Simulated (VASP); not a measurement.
ZrS2, 3 atoms in the cell. The structure is monoclinic, space group C2/m (No. 12). The conventional cell has a = 6.284 Å, b = 3.356 Å, c = 5.886 Å, α = 90.00°, β = 90.00°, γ = 90.00°. Zr (site symmetry 2/m) has 6 S at 2.45 to 2.55 Å as nearest neighbours. S (site symmetry m) has 3 Zr at 2.45 to 2.55 Å as nearest neighbours.  The cell isn't the ideal one: strain -0.0750 x Voigt [1, 0, 0, 0, 0, 0], atoms carried along.

- Program: VASP 6.6.1
- Task: single point
- Functional: PBEsol
- Potentials or basis: VASP PAW PBE potentials, release 64 (Zr_sv, S)
- Cutoff: 520 eV
- k mesh: 9 × 9 × 6
- Occupations: gaussian, width 0.05 eV
- Spin: no spin polarisation
- Dipole correction: no
- Further INCAR settings: ALGO = Fast; EDIFF = 1e-06; NBANDS = 19

Potentials or basis: VASP PAW PBE potentials, release 64 (Zr_sv, S).

Command:

```bash
$ cat potpaw_PBE.64/Zr_sv/POTCAR potpaw_PBE.64/S/POTCAR > POTCAR
$ mpirun -np 1 vasp_std > vasp.out
```

Hardware: 1 thread of Intel(R) Xeon(R) 6975P-C (Granite Rapids) (shared host).

**Question.** Estimate the wall time of this run.

**Answer.** Run time: 2.4 min on 1 thread of Intel(R) Xeon(R) 6975P-C (Granite Rapids), on a shared host, peak memory 0.29 GiB. Counts: scf iterations 18, k points 140.
